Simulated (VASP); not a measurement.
# Partial densities around the Fermi level in VASP: time against cutoff ENCUT (eV)

VASP 6.6.1. In each row only this setting changes. Both runs of a row used the same kind of processor and as many cores (2) on a shared host; rows can differ in both.

| Material | Functional | Atoms | Cutoff ENCUT (eV), loosest | Time (s) | Cutoff ENCUT (eV), tightest | Time (s) | Ratio |
|---|---|---|---|---|---|---|---|
| Fe (Im-3m) | PBE | 1 | 300 | 14 | 700 | 36 | 2.5 |
| Pt (Fm-3m) | PBE | 1 | 250 | 10 | 750 | 46 | 4.6 |
| Ta (Im-3m) | LDA | 1 | 300 | 10 | 700 | 50 | 5.0 |
| V (Im-3m) | LDA | 1 | 300 | 19 | 700 | 52 | 2.8 |
| Rh (Fm-3m) | LDA | 1 | 300 | 25 | 700 | 65 | 2.6 |
| Ca (Fm-3m) | PBEsol | 1 | 250 | 17 | 750 | 66 | 3.8 |
| TiAl (P4/mmm) | LDA | 2 | 300 | 27 | 700 | 83 | 3.0 |
| Ni (Fm-3m) | PBE | 1 | 300 | 25 | 700 | 101 | 4.0 |
| La (P6_3/mmc) | PBE | 2 | 250 | 103 | 750 | 556 | 5.4 |

The tightest run takes 2.5 to 5.4 times as long as the loosest, 3.8 times in the median. These times include fixed costs, such as the start and steps that the setting doesn't touch.

Hardware for the timed runs behind this: 2 MPI ranks of various AMD EPYC and Intel Xeon processors. The machines were shared with other jobs.
